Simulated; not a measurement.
A surface is cut from this relaxed crystal of GeI₂:

```
CELL_PARAMETERS angstrom
4.19903 0.00000 0.00000
-2.09951 3.63646 0.00000
0.00000 0.00000 6.88684
ATOMIC_POSITIONS crystal
Ge 0.00000 0.00000 0.00000
I 0.33333 0.66667 0.25105
I 0.66667 0.33333 0.74895
```

Miller indices refer to the conventional cell of P-3m1 (No. 164), a = 4.199 Å, b = 4.199 Å, c = 6.887 Å, α = 90.00°, β = 90.00°, γ = 120.00°. The bulk's gap is 1.82 eV.

Consider the (001) slab of 6 planes, 10.3 Å thick with 15 Å of vacuum as cut; outer planes I (top) and I (bottom), all atoms relaxed.

These are results of DFT PBEsol, scalar-relativistic, plane waves, PAW, not measurements. Plane waves to 420 eV, a k mesh through Γ of 9×9×1 on the computed 6-atom cell and Gaussian smearing (0.05 eV); no spin polarisation. A dipole correction removes the field between periodic images along c.

The surface energy is small: either the cut is weakly bound (this functional has no dispersion correction), or the bulk reference is not the lowest structure.

**Question.** Estimate the surface energy (mean of both faces).

**Answer.** 0.02 J/m².

**Question.** Predict the gap of the slab on the mesh.

**Answer.** 1.96 eV.

**Question.** The top two planes lie 1.729 Å apart in the bulk. How does relaxation change this?

**Answer.** The spacing becomes 1.729 Å (0.0 %).

Spin-orbit coupling is left out, which matters for the bands of heavy elements. An odd mesh misses points on the zone edge, so a gap read on it can be too wide.

Wall times, where recorded: PBEsol cell relaxation (3 atoms), 25 s on 2 threads of Arm Neoverse V2; PBEsol single point (6 atoms), 33 s on one thread (processor not recorded); PBEsol relaxation (6 atoms), 59 s on one thread (processor not recorded). The times give a sense of scale, and aren't a controlled comparison. Some hosts were shared with other jobs. The program was a development build.
